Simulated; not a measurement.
VN: what changed settings do

The reference input for the program (plane-wave DFT with PAW):

```yaml
crystal:
  lattice:
    - [0.0, 2.062465, 2.062465]
    - [2.062465, 0.0, 2.062465]
    - [2.062465, 2.062465, 0.0]
  atoms:
    - { symbol: V, position: [0.0, 0.0, 0.0], spin: 2.0 }
    - { symbol: "N", position: [0.5, 0.5, 0.5] }
basis:
  ecutwfc: 420
kpoints:
  mp_grid: { grid: [6, 6, 6] }
hamiltonian:
  xc: pbe
scf:
  occupations: { method: gaussian, width: 0.1 }
  lower_state_search: "off"
output:
  forces: true
  stress: true
  eigenvalues: true
  populations: true
magnetization:
  spin_polarized: true
```

Command:

```bash
dft run input.yaml --threads 1 --pin off --max-ram 1331MiB --backend cpu --events-out ev --progress --plain --runs-dir out
```

The run converges in 26 SCF iterations on 16 irreducible k-points: pressure -0.80 GPa, no gap, cell moment 0.33 μB.

The inputs are trials, many of them unsound on purpose. Their numbers show the effect of the settings and aren't properties of the material. Each trial's input is given as a difference from the reference's; energies are extrapolated to zero smearing where there is one, and pressure is positive in compression. Charged cells sit in a uniform background, and their pressures hang on that convention.

Trial 1:

```diff
 crystal:
   atoms:
-    - { symbol: V, position: [0.0, 0.0, 0.0], spin: 2.0 }
+    - { symbol: V, position: [0.0, 0.0, 0.0], spin: 0.3 }
 basis:
-  ecutwfc: 420
+  ecutwfc: 230
 hamiltonian:
+  hubbard: { sites: [{ species: V, l: d, u_eff: 7.5 }] }
```

How does this run end?

The run converges in 17 SCF iterations on 16 irreducible k-points: pressure 38.12 GPa (unreliable at so low a cutoff), no gap, cell moment 2.00 μB. It warns that the cutoff lies under the recommended one, 420 eV for these potentials; that the count of filled bands differs between k-points. Under a U the state reached may not be the lowest.

Trial 2:

```diff
 crystal:
   atoms:
-    - { symbol: V, position: [0.0, 0.0, 0.0], spin: 2.0 }
+    - { symbol: V, position: [0.0, 0.0, 0.0], spin: 0.3 }
 basis:
-  ecutwfc: 420
+  ecutwfc: 350
 hamiltonian:
+  pseudopotentials: { kind: nc }
 scf:
-  occupations: { method: gaussian, width: 0.1 }
+  occupations: { method: fermi_dirac, width: "1000 K" }
+  max_iter: 80
+  convergence: { dr2_threshold: "1e-7 eV" }
```

What does the program give?

The run converges in 15 SCF iterations on 16 irreducible k-points: pressure 72.58 GPa (unreliable at so low a cutoff), no gap, cell moment 0.00 μB. It warns that the cutoff lies under the recommended one, 1240 eV for these potentials; that the starting moments were lost; that the SCF threshold is loose for the stress.

Trial 3:

```diff
 crystal:
   atoms:
-    - { symbol: V, position: [0.0, 0.0, 0.0], spin: 2.0 }
+    - { symbol: V, position: [0.0, 0.0, 0.0], spin: 0.3 }
 basis:
+  ecutrho_ratio: 4
+  xc_grid: 1
 kpoints:
-  mp_grid: { grid: [6, 6, 6] }
+  mp_grid: { kspacing: 1.1 }
 scf:
-  occupations: { method: gaussian, width: 0.1 }
+  occupations: { method: gaussian, width: 0.047 }
+  max_iter: 80
+  convergence: { dr2_threshold: "1e-7 eV" }
 output:
+  dos: {}
```

How does this run end?

The run converges in 19 SCF iterations on 4 irreducible k-points: energy 75.6 meV per atom above the reference, pressure 7.39 GPa, no gap, cell moment 1.33 μB. It warns that the SCF threshold is loose for the stress.

Trial 4:

```diff
 crystal:
   atoms:
-    - { symbol: V, position: [0.0, 0.0, 0.0], spin: 2.0 }
+    - { symbol: V, position: [0.0, 0.0, 0.0], spin: 0.3 }
 basis:
-  ecutwfc: 420
+  ecutwfc: "13 Ha"
+  precision: f64
```

How does this run end?

The run converges in 12 SCF iterations on 16 irreducible k-points: energy 33.6 meV per atom above the reference, pressure -0.33 GPa, no gap, cell moment 0.33 μB. It warns that the cutoff lies under the recommended one, 420 eV for these potentials.

Trial 5 (one atom moved):

```diff
 crystal:
   atoms:
-    - { symbol: V, position: [0.0, 0.0, 0.0], spin: 2.0 }
-    - { symbol: "N", position: [0.5, 0.5, 0.5] }
+    - { symbol: V, position: [0.0, 0.0, 0.0], spin: 0.3 }
+    - { symbol: "N", position: [0.5121214178, 0.4878785822, 0.5121214178] }
+total_charge: 1
-basis:
-  ecutwfc: 420
+basis: {}
 kpoints:
-  mp_grid: { grid: [6, 6, 6] }
+  mp_grid: { grid: [2, 2, 2] }
 hamiltonian:
+  pseudopotentials: { kind: nc }
 scf:
-  occupations: { method: gaussian, width: 0.1 }
+  occupations: { method: fermi_dirac, width: 0.14 }
+  eigensolver: { mixed_precision: false }
+  max_iter: 54
```

What does the program give?

The run converges in 17 SCF iterations on 4 irreducible k-points: at 1240 eV, the cutoff that these potentials take when none is typed, pressure 61.34 GPa (with the neutralising background of the charged cell), largest force 3.020 eV/Å, no gap, cell moment 0.00 μB. It warns that the starting moments were lost.

Trial 6:

```diff
 crystal:
   atoms:
-    - { symbol: V, position: [0.0, 0.0, 0.0], spin: 2.0 }
+    - { symbol: V, position: [0.0, 0.0, 0.0], spin: 0.3 }
 kpoints:
-  mp_grid: { grid: [6, 6, 6] }
+  mp_grid: { grid: [2, 2, 2] }
 hamiltonian:
+  dispersion: d4
 scf:
+  conv_thr: 1.0e-08
+  max_iter: 50
```

How does this run end?

The program refuses the input:

```text
Error: YAML parse error: error: line 19 column 3: unknown field `conv_thr`, expected one of max_iter, algorithm, n_extra_bands, self_checks, convergence, lower_state_search, omitted_lower_state_checks, lower_solution_reach, mixing, occupations, eigensolver, initial_density, exx
```

Next try, without the unknown key:

```diff
 scf:
-  conv_thr: 1.0e-08
```

The run converges in 13 SCF iterations on 3 irreducible k-points: pressure -9.15 GPa, gap on the sampled k-points 0.92 eV (the reference is a metal, so it comes from the sampling or the changed settings), cell moment 0.00 μB. It warns that the count of filled bands differs between k-points; that the starting moments were lost.

Wall-clock times with 2 atoms in the input, where recorded: PBE+D4 single point, 3.1 s; PBE single point (5 runs), 1.8 to 7.1 s each; PBE+U single point, 4.1 s. They ran on one thread (processor not recorded). This isn't a like-for-like benchmark. The program was a development build.
